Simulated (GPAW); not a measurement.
Crystal: Ru.

```
Ru
1.0
     2.70580    0.00000    0.00000
    -1.35290    2.34329    0.00000
     0.00000    0.00000    4.28190
Ru
2
Direct
  0.66667 0.33333 0.75000
  0.33333 0.66667 0.25000
```

* Program: GPAW 26.7.0
* Task: relaxation of cell and atoms
* Functional: SOGGA
* Potentials or basis: PAW data sets generated in the run's folder for this functional
* Cutoff: 600 eV
* Basis: pw
* k mesh: 8 × 8 × 5
* Occupations: fermi-dirac, width 0.05 eV
* Spin: no spin polarisation

At the start: pressure -7.8 GPa; volume 13.57 Å³/atom.

**Question.** How do energy, volume and symmetry change on relaxing?

**Answer.** Over 3 steps the energy falls by 7.3 meV/atom and the volume is 13.25 Å³/atom (-2.4 %); space group P6_3/mmc (No. 194, to 0.05 Å).

The path:
```csv
step,energy change (eV),largest force (eV/Å),pressure (GPa),volume (Å³)
1,0.0000,0.0000,-7.78,27.15
2,-0.0125,0.0000,-3.26,26.77
3,-0.0147,0.0000,0.12,26.50
```

Final structure:
```yaml
crystal:
  lattice:
    - [2.68530, 0.00000, 0.00000]
    - [-1.34265, 2.32554, 0.00000]
    - [0.00000, 0.00000, 4.24410]
  atoms:
    - { symbol: Ru, position: [0.66667, 0.33333, 0.75000] }
    - { symbol: Ru, position: [0.33333, 0.66667, 0.25000] }
```

Caveat: the real-space grid changes only in steps as the cell moves.

Time and hardware: the SOGGA cell relaxation behind this (2 atoms in its input) needed 56 s of wall time on one thread of Arm Neoverse V1. The host was shared, so the time is rough.
